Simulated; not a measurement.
## Hf₃N₂: iterations to self-consistency

These are results of DFT r2SCAN, scalar-relativistic, plane waves, PAW, not measurements.

```
Hf N
1.0
     1.59403    0.92031    7.96528
    -1.59403    0.92031    7.96528
     0.00000   -1.84063    7.96528
Hf N
3 2
Direct
  0.99907 0.99907 0.99907
  0.77692 0.77692 0.77692
  0.22289 0.22289 0.22289
  0.38752 0.38752 0.38752
  0.50250 0.50250 0.50250
```

The plane-wave cutoff is 500 eV and the Γ-centred k-mesh is 12×12×12. The occupation rule is Gaussian smearing, 0.1 eV. The spin treatment is unpolarised.

Each run starts from superposed atomic densities and uses the program's default quasi-Newton mixer with a history of 8, at most 120 iterations and the default threshold on the density residual; only the mixing preconditioner differs.

Problem. Order these values of the mixing preconditioner from fewest iterations to most.
A. kerker
B. resta
C. ldos
D. none

Solution. C (10 iterations), B (12 iterations), A (13 iterations), D (14 iterations).

| mixing preconditioner | iterations | converged | density residual (eV) at iterations 1, 3, 5 |
| --- | --- | --- | --- |
| none | 14 | yes | 14 7.3 0.28 |
| kerker | 13 | yes | 14 0.29 0.0069 |
| ldos | 10 | yes | 14 0.12 0.0031 |
| resta | 12 | yes | 14 0.24 0.003 |

Cost: 4 runs of about 6.1 core-minutes in all, on Intel Xeon 6975P-C (Granite Rapids) (shared hosts).